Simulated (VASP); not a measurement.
# MoS₂: vacuum levels of a slab or layer

MoS₂, sheet, 3 atoms in the cell. PBE; PAW potentials S, Mo_sv (PBE set).

Crystal: single layer, 2H (trigonal prismatic); Vacuum (Å): 25; k-point spacing in the plane (1/Å): 0.13; In-plane mesh in multiples of three: yes; Dipole correction: yes; Starting cell: layer relaxed first with the same functional.

## Input

INCAR:
```
ALGO = Normal ; AMIN = 0.01
DIPOL = 0.5 0.5 0.5 ; EDIFF = 1E-7
ENCUT = 470 ; GGA = PE
IDIPOL = 3 ; ISMEAR = 0
KPAR = 4 ; LASPH = True
LCHARG = False ; LDIPOL = True
LREAL = False ; LVACPOTAV = True
LVHAR = True ; LWAVE = False
NELM = 120 ; PREC = Accurate
SIGMA = 0.02
```

KPOINTS:
```
Automatic mesh
0
Gamma
  18 18 1
  0 0 0
```

POSCAR:
```
MoS2
1.0
    3.1841677617      0.0000000000      0.0000000000
    1.5920838809      2.7575701716      0.0000000000
    0.0000000000      0.0000000000     28.1250102048
S Mo
2 1
Direct
    0.0000000000      0.0000000000      0.4444442832
    0.0000000000      0.0000000000      0.5555557168
    0.6666666667      0.6666666667      0.4999942344
```

Commands:
```
cat potpaw_PBE.64/S/POTCAR potpaw_PBE.64/Mo_sv/POTCAR > POTCAR
mpirun -np 4 vasp_std > vasp.out
```

## Result

- Ionisation potential, upper and lower face (eV): 5.92, 5.92
- Electron affinity, upper and lower face (eV): 4.25, 4.25
- Gap on the mesh (eV): 1.67

Ionisation potential: 5.92 eV on both faces.

Electron affinity: 4.25 eV on both faces.

Limits: Band edges are those on the mesh, and even and odd meshes hold different points.

VASP 6.6.1 took 48 s on 4 cores (Intel Xeon 6975P-C (Granite Rapids)), a shared host.
